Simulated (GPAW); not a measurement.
# Sb (I4/mmm) in GPAW: settings compared

The runs below take Sb through relaxation of cell and atoms, with PBEsol+D3(BJ)+ATM, PBEsol+D4.

All numbers are computed with GPAW 26.7.0; they aren't measurements. Logs are shortened: lines on timing, memory, paths and dates and some standing lists are left out, and cuts for length are marked. The log counts tension as positive stress, the text compression.

### Step 1. The crystal as given

It takes space group I4/mmm (No. 139, tetragonal). The conventional cell has a = 3.153 Å, b = 3.153 Å, c = 5.424 Å, α = 90.00°, β = 90.00°, γ = 90.00°. Around Sb (site symmetry 4/mmm) lie 12 Sb at 3.15 to 3.51 Å.

This isn't the form of Sb at room conditions, which is rhombohedral.

### Step 2. Relaxation of cell and atoms, PBEsol+D3(BJ)+ATM

run.py reads:

```python
from ase import Atoms
from ase.calculators.mixing import SumCalculator
from ase.filters import FrechetCellFilter
from ase.io import write
from ase.optimize import BFGS
from dftd3.ase import DFTD3
from gpaw import GPAW, PW, setup_paths

setup_paths.insert(0, '.')

atoms = Atoms(['Sb'],
              cell=[[-1.5765401831, 1.5765401831, 2.7119384313],
                    [1.5765401831, -1.5765401831, 2.7119384313],
                    [1.5765401831, 1.5765401831, -2.7119384313]],
              scaled_positions=[[0.0, 0.0, 0.0]],
              pbc=True)

calc = GPAW(mode=PW(600),
            xc='PBEsol',
            kpts={'size': (9, 9, 9), 'gamma': True},
            occupations={'name': 'fermi-dirac', 'width': 0.05},
            nbands=15,
            convergence={'density': 1e-05, 'forces': 0.0001},
            maxiter=150,
            txt='gpaw.txt')
atoms.calc = SumCalculator([calc, DFTD3(damping='d3bj', params_tweaks=dict(method='pbesol', atm=True))])
opt = BFGS(FrechetCellFilter(atoms), trajectory='relax.traj', logfile='-')
done = opt.run(fmax=0.02, steps=60)
calc.write('gs.gpw')
write('result.traj', atoms)
print('Converged:', done)
print('Cell:', atoms.cell.cellpar().round(4))
print('Volume:', round(atoms.get_volume(), 4))
print(atoms.get_scaled_positions().round(5))
```

Potentials or basis: PAW data sets generated in the run's folder for this functional, pw.

Launch:

```console
$ gpaw-setup -f PBEsol Sb
$ OMP_NUM_THREADS=1 python run.py
```

gpaw.txt:

```text
__  _  _
 | _ |_)|_||  |
 |__||  | ||/\| - 26.7.0

Input parameters:
  mode=PW(ecut=600.0),
  convergence={'density': 1e-05, 'forces': 0.0001},
  kpts=MonkhorstPack(size=(9, 9, 9), gamma=True),
  maxiter=150,
  nbands=15,
  occupations=Occupations(name='fermi-dirac', width=0.05),
  xc=XC(name='PBEsol')

Diagonalizing LCAO Hamiltonian
Converting LCAO to pw mode

       Sb

Atoms  # Å, Bohr magnetons
|   | symbol |        x |        y |        z |    initial magnetic moments |
|---|--------|----------|----------|----------|-----------------------------|
| 0 |     Sb | 0.000000 | 0.000000 | 0.000000 | ( 0.0000,  0.0000,  0.0000) |

Unit cell  # Å
| periodic |         x |         y |         z |  lengths |     angles |
|----------|-----------|-----------|-----------|----------|------------|
|      yes | -1.576540 |  1.576540 |  2.711938 | 3.510779 | 126.633590 |
|      yes |  1.576540 | -1.576540 |  2.711938 | 3.510779 | 126.633590 |
|      yes |  1.576540 |  1.576540 | -2.711938 | 3.510779 |  78.849263 |
[... 181 lines left out ...]
No gap
No difference between direct/indirect transitions

Stress tensor  # eV/Ang^3
|        x |         y |         z |
|----------|-----------|-----------|
| 0.011301 |  0.000000 |  0.000000 |
| 0.000000 |  0.011301 | -0.000000 |
| 0.000000 | -0.000000 |  0.005093 |

Forces  # eV/Ang
|       x |       y |        z |
|---------|---------|----------|
| 0.00000 | 0.00000 | -0.00000 |  # Sb   0
[... 200 lines left out ...]
Stress tensor  # eV/Ang^3
|         x |         y |         z |
|-----------|-----------|-----------|
| -0.002517 | -0.000000 | -0.000000 |
| -0.000000 | -0.002517 | -0.000000 |
| -0.000000 | -0.000000 | -0.005596 |

Forces  # eV/Ang
|       x |       y |       z |
|---------|---------|---------|
| 0.00000 | 0.00000 | 0.00000 |  # Sb   0

Interpolating wave functions to new cell

       Sb
[... 196 lines left out ...]
Stress tensor  # eV/Ang^3
|         x |         y |         z |
|-----------|-----------|-----------|
| -0.022335 |  0.000000 |  0.000000 |
|  0.000000 | -0.022335 |  0.000000 |
|  0.000000 |  0.000000 | -0.019834 |

Forces  # eV/Ang
|       x |        y |        z |
|---------|----------|----------|
| 0.00000 | -0.00000 | -0.00000 |  # Sb   0

Interpolating wave functions to new cell

       Sb
[... 417 lines left out ...]
       Sb

Atoms  # Å, Bohr magnetons
|   | symbol |         x |        y |        z |    initial magnetic moments |
|---|--------|-----------|----------|----------|-----------------------------|
| 0 |     Sb | -0.000000 | 0.000000 | 0.000000 | ( 0.0000,  0.0000,  0.0000) |

Unit cell  # Å
| periodic |         x |         y |         z |  lengths |     angles |
|----------|-----------|-----------|-----------|----------|------------|
|      yes | -1.545780 |  1.545780 |  2.641237 | 3.428557 | 126.402981 |
|      yes |  1.545780 | -1.545780 |  2.641237 | 3.428557 | 126.402981 |
|      yes |  1.545780 |  1.545780 | -2.641237 | 3.428557 |  79.226818 |
[... 828 lines left out ...]
       Sb

Atoms  # Å, Bohr magnetons
|   | symbol |        x |        y |        z |    initial magnetic moments |
|---|--------|----------|----------|----------|-----------------------------|
| 0 |     Sb | 0.000000 | 0.000000 | 0.000000 | ( 0.0000,  0.0000,  0.0000) |

Unit cell  # Å
| periodic |         x |         y |         z |  lengths |     angles |
|----------|-----------|-----------|-----------|----------|------------|
|      yes | -1.585059 |  1.585059 |  2.425393 | 3.302628 | 122.637216 |
|      yes |  1.585059 | -1.585059 |  2.425393 | 3.302628 | 122.637216 |
|      yes |  1.585059 |  1.585059 | -2.425393 | 3.302628 |  85.489846 |
[... 184 lines left out ...]
Stress tensor  # eV/Ang^3
|         x |         y |         z |
|-----------|-----------|-----------|
| -0.028230 | -0.000000 |  0.000000 |
| -0.000000 | -0.028230 | -0.000000 |
|  0.000000 | -0.000000 | -0.042141 |

Forces  # eV/Ang
|       x |       y |       z |
|---------|---------|---------|
| 0.00000 | 0.00000 | 0.00000 |  # Sb   0

Interpolating wave functions to new cell

       Sb

Atoms  # Å, Bohr magnetons
|   | symbol |        x |         y |        z |    initial magnetic moments |
|---|--------|----------|-----------|----------|-----------------------------|
| 0 |     Sb | 0.000000 | -0.000000 | 0.000000 | ( 0.0000,  0.0000,  0.0000) |

Unit cell  # Å
| periodic |         x |         y |         z |  lengths |     angles |
|----------|-----------|-----------|-----------|----------|------------|
|      yes | -1.552583 |  1.552583 |  2.602843 | 3.405264 | 125.749616 |
|      yes |  1.552583 | -1.552583 |  2.602843 | 3.405264 | 125.749616 |
|      yes |  1.552583 |  1.552583 | -2.602843 | 3.405264 |  80.300054 |
[... 131 lines left out ...]
SCF iterations
|iter     | |      energy | eigst |  dens |force |
|---------|-|-------------|-------|-------|------|
|iter:   1| |   -4.706622 | +0.87 |       |      |
|iter:   2| |   -4.698848 | -1.76 | -1.38 |      |
|iter:   3| |   -4.584871 | -2.19 | -1.41 |      |
|iter:   4| |   -4.583861 | -3.35 | -2.28 |      |
|iter:   5| |   -4.583968c| -3.93 | -2.93 |      |
|iter:   6| |   -4.583973c| -6.12 | -3.90 |      |
|iter:   7| |   -4.583973c| -7.40c| -4.51 |      |
|iter:   8| |   -4.583973c| -8.21c| -5.00 |      |
|iter:   9| |   -4.583973c| -8.87c| -5.74c|      |
|iter:  10| |   -4.583973c|-10.23c| -6.34c|-25.20c|

Converged in 10 steps
Energy contributions relative to reference atoms: (reference = -176204.783462)

Energy contributions:
  Kinetic:           1.560327
  Coulomb:          -1.355390
  Zero:              0.157063
  External:          0.000000
  Xc:               -4.942827
  Entropy:          -0.006295
  Spinorbit:         0.000000
  ----------------------------
  Free energy:      -4.587121
  Extrapolated:     -4.583973
[... 40 lines left out ...]
       Sb

Atoms  # Å, Bohr magnetons
|   | symbol |        x |         y |        z |    initial magnetic moments |
|---|--------|----------|-----------|----------|-----------------------------|
| 0 |     Sb | 0.000000 | -0.000000 | 0.000000 | ( 0.0000,  0.0000,  0.0000) |

Unit cell  # Å
| periodic |         x |         y |         z |  lengths |     angles |
|----------|-----------|-----------|-----------|----------|------------|
|      yes | -1.554317 |  1.554317 |  2.592821 | 3.399195 | 125.579069 |
|      yes |  1.554317 | -1.554317 |  2.592821 | 3.399195 | 125.579069 |
|      yes |  1.554317 |  1.554317 | -2.592821 | 3.399195 |  80.581076 |
[... 189 lines left out ...]
Forces  # eV/Ang
|       x |       y |        z |
|---------|---------|----------|
| 0.00000 | 0.00000 | -0.00000 |  # Sb   0

# Writing to gs.gpw (mode='')
```

Wall time 2.1 min (1 thread of Arm Neoverse V2, shared host); peak memory 0.29 GiB.

Results:

```yaml
Free_energy: -5.1002 eV
Relaxed_volume: 25.06 Å³/atom
Relaxed_cell: a = 3.399 Å, b = 3.399 Å, c = 3.399 Å, α = 125.58°, β = 125.58°, γ = 80.58°
Space_group_after_relaxing_to_0.05_Å: I4/mmm (No. 139)
Energy_gained_by_relaxing: 25.3 meV/atom
Ionic_steps: 12
Pressure_after_relaxing: -0.1 GPa
Band_gap_on_the_k_mesh: none (metal or under the smearing width)
Dispersion_energy_per_atom: -0.514 eV
```

The path:
```tsv
step	energy change (eV)	largest force (eV/Å)	pressure (GPa)	volume (Å³)
1	0.0000	0.0000	-4.29	26.96
2	-0.0176	0.0000	-2.42	26.14
3	-0.0244	0.0000	0.24	25.19
4	-0.0244	0.0000	-0.03	25.27
5	-0.0244	0.0000	-0.06	25.27
6	-0.0243	0.0000	-0.16	25.24
7	-0.0209	0.0000	-0.06	24.96
8	-0.0243	0.0000	-0.11	25.20
9	-0.0244	0.0000	-0.09	25.16
10	0.0027	0.0000	1.86	24.37
11	-0.0251	0.0000	-0.11	25.10
12	-0.0253	0.0000	-0.08	25.06
```

Final structure:
```
CELL_PARAMETERS angstrom
-1.55432 1.55432 2.59282
1.55432 -1.55432 2.59282
1.55432 1.55432 -2.59282
ATOMIC_POSITIONS crystal
Sb 0.00000 0.00000 0.00000
```

Caveat: the real-space grid changes only in steps as the cell moves; pairwise dispersion overbinds metals, which lowers pressure and volume. Spin-orbit coupling is left out, which matters for the levels of Sb.

### Step 3. Relaxation of cell and atoms, PBEsol+D4

run.py, as its differences from that of step 2:

```diff
@@ -5,3 +5,3 @@
 from ase.optimize import BFGS
-from dftd3.ase import DFTD3
+from dftd4.ase import DFTD4
 from gpaw import GPAW, PW, setup_paths
@@ -25,3 +25,3 @@
             txt='gpaw.txt')
-atoms.calc = SumCalculator([calc, DFTD3(damping='d3bj', params_tweaks=dict(method='pbesol', atm=True))])
+atoms.calc = SumCalculator([calc, DFTD4(method='pbesol')])
 opt = BFGS(FrechetCellFilter(atoms), trajectory='relax.traj', logfile='-')
```

Potentials or basis: PAW data sets generated in the run's folder for this functional, pw.

Launch:

```console
$ gpaw-setup -f PBEsol Sb
$ OMP_NUM_THREADS=1 python run.py
```

gpaw.txt:

```text
__  _  _
 | _ |_)|_||  |
 |__||  | ||/\| - 26.7.0

Input parameters:
  mode=PW(ecut=600.0),
  convergence={'density': 1e-05, 'forces': 0.0001},
  kpts=MonkhorstPack(size=(9, 9, 9), gamma=True),
  maxiter=150,
  nbands=15,
  occupations=Occupations(name='fermi-dirac', width=0.05),
  xc=XC(name='PBEsol')

Diagonalizing LCAO Hamiltonian
Converting LCAO to pw mode

       Sb

Atoms  # Å, Bohr magnetons
|   | symbol |        x |        y |        z |    initial magnetic moments |
|---|--------|----------|----------|----------|-----------------------------|
| 0 |     Sb | 0.000000 | 0.000000 | 0.000000 | ( 0.0000,  0.0000,  0.0000) |

Unit cell  # Å
| periodic |         x |         y |         z |  lengths |     angles |
|----------|-----------|-----------|-----------|----------|------------|
|      yes | -1.576540 |  1.576540 |  2.711938 | 3.510779 | 126.633590 |
|      yes |  1.576540 | -1.576540 |  2.711938 | 3.510779 | 126.633590 |
|      yes |  1.576540 |  1.576540 | -2.711938 | 3.510779 |  78.849263 |

Number of symmetries: 16
Symmetry operations  # r_c * U_cc + t_c -> r_c
|    | kind |            matrix            |
|----|------|------------------------------|
|  0 |  σ   |  1, 1, 1,  0, 0,-1,  0,-1, 0 |
|  1 |  C4  |  1, 1, 1,  0, 0,-1, -1, 0, 0 |
|  2 |  E   |  1, 0, 0,  0, 1, 0,  0, 0, 1 |
|  3 |  σ   |  1, 0, 0,  0, 1, 0, -1,-1,-1 |
|  4 |  σ   |  0, 1, 0,  1, 0, 0,  0, 0, 1 |
|  5 |  C2  |  0, 1, 0,  1, 0, 0, -1,-1,-1 |
|  6 |  C2  |  0, 0, 1, -1,-1,-1,  1, 0, 0 |
|  7 |  S4  |  0, 0, 1, -1,-1,-1,  0, 1, 0 |
|  8 |  C4  |  0, 0,-1,  1, 1, 1,  0,-1, 0 |
[... 154 lines left out ...]
|          3 |       -21.233 |     2.000 |
|          4 |       -21.176 |     2.000 |
|          5 |        -4.965 |     2.000 |
|          6 |        12.600 |     0.000 |
|          7 |        13.385 |     0.000 |
|          8 |        13.385 |     0.000 |
|          9 |        17.913 |     0.000 |
|         10 |        18.682 |     0.000 |
|         11 |        19.083 |     0.000 |
|         12 |        19.305 |     0.000 |
|         13 |        19.305 |     0.000 |
|         14 |        19.572 |     0.000 |

No gap
No difference between direct/indirect transitions

Stress tensor  # eV/Ang^3
|        x |         y |         z |
|----------|-----------|-----------|
| 0.011301 |  0.000000 |  0.000000 |
| 0.000000 |  0.011301 | -0.000000 |
| 0.000000 | -0.000000 |  0.005093 |

Forces  # eV/Ang
|       x |       y |        z |
|---------|---------|----------|
| 0.00000 | 0.00000 | -0.00000 |  # Sb   0

Interpolating wave functions to new cell

       Sb

Atoms  # Å, Bohr magnetons
|   | symbol |        x |        y |        z |    initial magnetic moments |
|---|--------|----------|----------|----------|-----------------------------|
| 0 |     Sb | 0.000000 | 0.000000 | 0.000000 | ( 0.0000,  0.0000,  0.0000) |

Unit cell  # Å
| periodic |         x |         y |         z |  lengths |     angles |
|----------|-----------|-----------|-----------|----------|------------|
|      yes | -1.562589 |  1.562589 |  2.694266 | 3.484600 | 126.714392 |
|      yes |  1.562589 | -1.562589 |  2.694266 | 3.484600 | 126.714392 |
|      yes |  1.562589 |  1.562589 | -2.694266 | 3.484600 |  78.717124 |

Number of symmetries: 16
Symmetry operations  # r_c * U_cc + t_c -> r_c
|    | kind |            matrix            |
|----|------|------------------------------|
|  0 |  σ   |  1, 1, 1,  0, 0,-1,  0,-1, 0 |
|  1 |  C4  |  1, 1, 1,  0, 0,-1, -1, 0, 0 |
|  2 |  E   |  1, 0, 0,  0, 1, 0,  0, 0, 1 |
|  3 |  σ   |  1, 0, 0,  0, 1, 0, -1,-1,-1 |
|  4 |  σ   |  0, 1, 0,  1, 0, 0,  0, 0, 1 |
|  5 |  C2  |  0, 1, 0,  1, 0, 0, -1,-1,-1 |
|  6 |  C2  |  0, 0, 1, -1,-1,-1,  1, 0, 0 |
|  7 |  S4  |  0, 0, 1, -1,-1,-1,  0, 1, 0 |
|  8 |  C4  |  0, 0,-1,  1, 1, 1,  0,-1, 0 |
[... 154 lines left out ...]
|          3 |       -20.932 |     2.000 |
|          4 |       -20.871 |     2.000 |
|          5 |        -4.849 |     2.000 |
|          6 |        13.061 |     0.000 |
|          7 |        13.872 |     0.000 |
|          8 |        13.872 |     0.000 |
|          9 |        18.334 |     0.000 |
|         10 |        19.010 |     0.000 |
|         11 |        19.536 |     0.000 |
|         12 |        19.740 |     0.000 |
|         13 |        19.740 |     0.000 |
|         14 |        19.889 |     0.000 |

No gap
No difference between direct/indirect transitions

Stress tensor  # eV/Ang^3
|        x |        y |         z |
|----------|----------|-----------|
| 0.000566 | 0.000000 |  0.000000 |
| 0.000000 | 0.000566 |  0.000000 |
| 0.000000 | 0.000000 | -0.003161 |

Forces  # eV/Ang
|       x |       y |       z |
|---------|---------|---------|
| 0.00000 | 0.00000 | 0.00000 |  # Sb   0

Interpolating wave functions to new cell

       Sb

Atoms  # Å, Bohr magnetons
|   | symbol |         x |         y |        z |    initial magnetic moments |
|---|--------|-----------|-----------|----------|-----------------------------|
| 0 |     Sb | -0.000000 | -0.000000 | 0.000000 | ( 0.0000,  0.0000,  0.0000) |

Unit cell  # Å
| periodic |         x |         y |         z |  lengths |     angles |
|----------|-----------|-----------|-----------|----------|------------|
|      yes | -1.546087 |  1.546087 |  2.673752 | 3.453943 | 126.816580 |
|      yes |  1.546087 | -1.546087 |  2.673752 | 3.453943 | 126.816580 |
|      yes |  1.546087 |  1.546087 | -2.673752 | 3.453943 |  78.550126 |

Number of symmetries: 16
Symmetry operations  # r_c * U_cc + t_c -> r_c
|    | kind |            matrix            |
|----|------|------------------------------|
|  0 |  σ   |  1, 1, 1,  0, 0,-1,  0,-1, 0 |
|  1 |  C4  |  1, 1, 1,  0, 0,-1, -1, 0, 0 |
|  2 |  E   |  1, 0, 0,  0, 1, 0,  0, 0, 1 |
|  3 |  σ   |  1, 0, 0,  0, 1, 0, -1,-1,-1 |
|  4 |  σ   |  0, 1, 0,  1, 0, 0,  0, 0, 1 |
|  5 |  C2  |  0, 1, 0,  1, 0, 0, -1,-1,-1 |
|  6 |  C2  |  0, 0, 1, -1,-1,-1,  1, 0, 0 |
|  7 |  S4  |  0, 0, 1, -1,-1,-1,  0, 1, 0 |
|  8 |  C4  |  0, 0,-1,  1, 1, 1,  0,-1, 0 |
[... 154 lines left out ...]
|          3 |       -20.567 |     2.000 |
|          4 |       -20.502 |     2.000 |
|          5 |        -4.709 |     2.000 |
|          6 |        13.619 |     0.000 |
|          7 |        14.464 |     0.000 |
|          8 |        14.464 |     0.000 |
|          9 |        18.848 |     0.000 |
|         10 |        19.408 |     0.000 |
|         11 |        20.054 |     0.000 |
|         12 |        20.269 |     0.000 |
|         13 |        20.269 |     0.000 |
|         14 |        20.271 |     0.000 |

No gap
No difference between direct/indirect transitions

Stress tensor  # eV/Ang^3
|         x |         y |         z |
|-----------|-----------|-----------|
| -0.014178 | -0.000000 |  0.000000 |
| -0.000000 | -0.014178 | -0.000000 |
|  0.000000 | -0.000000 | -0.013852 |

Forces  # eV/Ang
|       x |       y |       z |
|---------|---------|---------|
| 0.00000 | 0.00000 | 0.00000 |  # Sb   0

Interpolating wave functions to new cell

       Sb

Atoms  # Å, Bohr magnetons
|   | symbol |        x |         y |        z |    initial magnetic moments |
|---|--------|----------|-----------|----------|-----------------------------|
| 0 |     Sb | 0.000000 | -0.000000 | 0.000000 | ( 0.0000,  0.0000,  0.0000) |

Unit cell  # Å
| periodic |         x |         y |         z |  lengths |     angles |
|----------|-----------|-----------|-----------|----------|------------|
|      yes | -1.547378 |  1.547378 |  2.675241 | 3.456251 | 126.807054 |
|      yes |  1.547378 | -1.547378 |  2.675241 | 3.456251 | 126.807054 |
|      yes |  1.547378 |  1.547378 | -2.675241 | 3.456251 |  78.565687 |

Number of symmetries: 16
Symmetry operations  # r_c * U_cc + t_c -> r_c
|    | kind |            matrix            |
|----|------|------------------------------|
|  0 |  σ   |  1, 1, 1,  0, 0,-1,  0,-1, 0 |
|  1 |  C4  |  1, 1, 1,  0, 0,-1, -1, 0, 0 |
|  2 |  E   |  1, 0, 0,  0, 1, 0,  0, 0, 1 |
|  3 |  σ   |  1, 0, 0,  0, 1, 0, -1,-1,-1 |
|  4 |  σ   |  0, 1, 0,  1, 0, 0,  0, 0, 1 |
|  5 |  C2  |  0, 1, 0,  1, 0, 0, -1,-1,-1 |
|  6 |  C2  |  0, 0, 1, -1,-1,-1,  1, 0, 0 |
|  7 |  S4  |  0, 0, 1, -1,-1,-1,  0, 1, 0 |
|  8 |  C4  |  0, 0,-1,  1, 1, 1,  0,-1, 0 |
[... 152 lines left out ...]
|          3 |       -20.596 |     2.000 |
|          4 |       -20.530 |     2.000 |
|          5 |        -4.720 |     2.000 |
|          6 |        13.576 |     0.000 |
|          7 |        14.417 |     0.000 |
|          8 |        14.417 |     0.000 |
|          9 |        18.808 |     0.000 |
|         10 |        19.377 |     0.000 |
|         11 |        20.016 |     0.000 |
|         12 |        20.228 |     0.000 |
|         13 |        20.228 |     0.000 |
|         14 |        20.241 |     0.000 |

No gap
No difference between direct/indirect transitions

Stress tensor  # eV/Ang^3
|         x |         y |         z |
|-----------|-----------|-----------|
| -0.012954 | -0.000000 |  0.000000 |
| -0.000000 | -0.012954 | -0.000000 |
|  0.000000 | -0.000000 | -0.013002 |

Forces  # eV/Ang
|       x |       y |        z |
|---------|---------|----------|
| 0.00000 | 0.00000 | -0.00000 |  # Sb   0

# Writing to gs.gpw (mode='')
```

It took 46 s on 1 thread of Arm Neoverse V2, shared host; peak memory 0.22 GiB.

Results:

* Free energy: -4.9374 eV
* Relaxed volume: 25.62 Å³/atom
* Relaxed cell: a = 3.456 Å, b = 3.456 Å, c = 3.456 Å, α = 126.81°, β = 126.81°, γ = 78.57°
* Space group after relaxing (to 0.05 Å): I4/mmm (No. 139)
* Energy gained by relaxing: 15.2 meV/atom
* Ionic steps: 4
* Pressure after relaxing: 0.0 GPa
* Band gap on the k mesh: none (metal or under the smearing width)
* Dispersion energy per atom: -0.342 eV

Step by step:
```tsv
step	energy change (eV)	largest force (eV/Å)	pressure (GPa)	volume (Å³)
1	0.0000	0.0000	-3.37	26.96
2	-0.0109	0.0000	-1.87	26.31
3	-0.0152	0.0000	0.16	25.57
4	-0.0152	0.0000	-0.01	25.62
```

Final structure:
```cif
data_structure
_symmetry_space_group_name_H-M 'P 1'
_symmetry_Int_Tables_number 1
_cell_length_a 3.4563
_cell_length_b 3.4563
_cell_length_c 3.4563
_cell_angle_alpha 126.807
_cell_angle_beta 126.807
_cell_angle_gamma 78.566
_cell_volume 25.62
loop_
_atom_site_label
_atom_site_type_symbol
_atom_site_fract_x
_atom_site_fract_y
_atom_site_fract_z
_atom_site_occupancy
Sb1 Sb 0.00000 0.00000 0.00000 1
```

Caveat: the real-space grid changes only in steps as the cell moves; pairwise dispersion overbinds metals, which lowers pressure and volume. The run has no spin-orbit coupling, so splittings on Sb are missing.
